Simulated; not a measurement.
## Cu2O with Sb replacing O: gradients before and after relaxing the atoms

Start: a supercell of Cu2O (cuprite type, Pn-3m) built from an entry of the Crystallography Open Database (COD) (the entry's cell lengths or inner coordinates differ somewhat from later room-temperature determinations), with all atoms left at the host's positions.

Space group P-43m (No. 215); a = 8.5200 Å.

```
site  Wyckoff  site symmetry       x       y       z
 Cu1       4e            .3m  0.1250  0.1250  0.1250
 Cu2      12i            ..m  0.1250  0.1250  0.6250
 Cu4      12i            ..m  0.1250  0.6250  0.6250
 Cu8       4e            .3m  0.6250  0.6250  0.6250
  Sb       1a           -43m  0.0000  0.0000  0.0000
 O34       3d          -42.m  0.0000  0.0000  0.5000
 O36       3c          -42.m  0.0000  0.5000  0.5000
 O40       1b           -43m  0.5000  0.5000  0.5000
 O41       4e            .3m  0.2500  0.2500  0.2500
 O42       4e            .3m  0.2500  0.2500  0.7500
```

One atom of each set is listed.

The numbers come from a DFT calculation (PBE, plane waves and PAW, scalar-relativistic, 420 eV cutoff, Γ-centred 2×2×2 k-points, Fermi–Dirac smearing 0.01 eV, cell charge -1).

The largest force at the start is 17 eV/Å. Relaxing the ions at fixed cell moves them by 0.492 Å at most (atom 1, Cu) and 0.207 Å rms.

| site | moved (Å) | first shell before | first shell after | V_zz before (10²¹ V/m²) | η before |
| --- | --- | --- | --- | --- | --- |
| Cu1 | 0.492 | 1 Sb at 1.84 Å, 1 O at 1.84 Å, angle 180° | 1 O at 1.84 Å, 1 Sb at 2.34 Å, angle 180° | -11.25 | 0.00 |
| Cu2 | 0.043 | 2 O at 1.84 Å, angle 180° | 2 O at 1.84–1.85 Å, angle 177° | -6.33 | 0.39 |
| Cu4 | 0.101 | 2 O at 1.84 Å, angle 180° | 2 O at 1.78–1.79 Å, angle 170° | -5.60 | 0.01 |
| Cu8 | 0.004 | 2 O at 1.84 Å, angle 180° | 2 O at 1.84–1.85 Å, angle 180° | -5.64 | 0.00 |
| Sb | 0.000 | 4 Cu at 1.84 Å | 4 Cu at 2.34 Å | 0.00 | – |
| O34 | 0.000 | 4 Cu at 1.84 Å | 4 Cu at 1.84 Å | -1.46 | 0.00 |
| O36 | 0.000 | 4 Cu at 1.84 Å | 4 Cu at 1.79 Å | -0.096 | 0.00 |
| O41 | 0.486 | 4 Cu at 1.84 Å | 4 Cu at 1.78–1.84 Å | -1.92 | 0.00 |
| O42 | 0.002 | 4 Cu at 1.84 Å | 4 Cu at 1.84–1.85 Å | -0.98 | 0.00 |

(1) What are V_zz and η after the relaxation?

Results:

(1) 

```tsv
site	V_zz after	η after	change of V_zz
Cu1	-7.85	0.00	+3.40
Cu2	-6.13	0.29	+0.20
Cu4	-7.10	0.18	-1.50
Cu8	-6.03	0.00	-0.39
Sb	0.00	–	0.00
O34	-0.24	0.00	+1.22
O36	-0.041	0.00	+0.06
O41	-3.10	0.00	-1.18
O42	-0.16	0.00	+0.82
```

The largest change of V_zz is on Cu1, from -11.25 to -7.85. In per cent, |V_zz| changes by -30 to +27 on Cu, -84 to +62 on O (all sites that start above 0.5). Where |V_zz| stays above 0.1, η moves most on Cu4, from 0.01 to 0.18. Other sites without a gradient aren't listed. The host's own positions weren't relaxed first, so part of the change far from the defect can be the host's relaxation.

The defect repeats with the cell of 48 atoms, so it feels its images: sites between two images don't show the values beside a lone defect, and zeros or small values of η there can come from the images' arrangement. Cu carries a gradient in the pure host already, so the values there aren't the defect's effect alone. A uniform background compensates the cell's charge. Semilocal functionals underestimate gradients at Cu(I) with two or three neighbours, in Cu₂O by a fifth to nearly a half. Without spin–orbit coupling (the program notes it for Sb) the gradients can shift by some per cent, and by up to a factor of two, as the program warns.
Before: With a gap of 0.5 eV on this mesh, small gradients can still move by 0.1 × 10²¹ V/m² or more as the k-mesh gets denser. The cell keeps the host's lattice, where the PBE pressure is 17 GPa (in a charged cell this depends on the convention for the mean potential). The neighbours have not yet relaxed around the defect (largest force 17 eV/Å), so the values at and beside it are those of a strained start, not of the defect in a real crystal.
After: The relaxation keeps the site symmetry -43m of the start, so the impurity can't leave its site; a start off the site could end lower. With a gap of 0.7 eV on this mesh, small gradients can still move by 0.1 × 10²¹ V/m² or more as the k-mesh gets denser. The cell keeps the host's lattice, where the PBE pressure is 10 GPa (in a charged cell this depends on the convention for the mean potential).

Of two timed runs behind this (inputs of 48 atoms), the shorter took 33 s of wall time and the longer 2.6 min, on 4 threads of Intel Xeon Platinum 8375C (Ice Lake). Launch command: `dft run input.yaml --threads 4 --pin off --max-ram 8192MiB --backend cpu --events-out ev --progress --plain --runs-dir out`. The machines were shared, so the times are rough. The program was a development build.
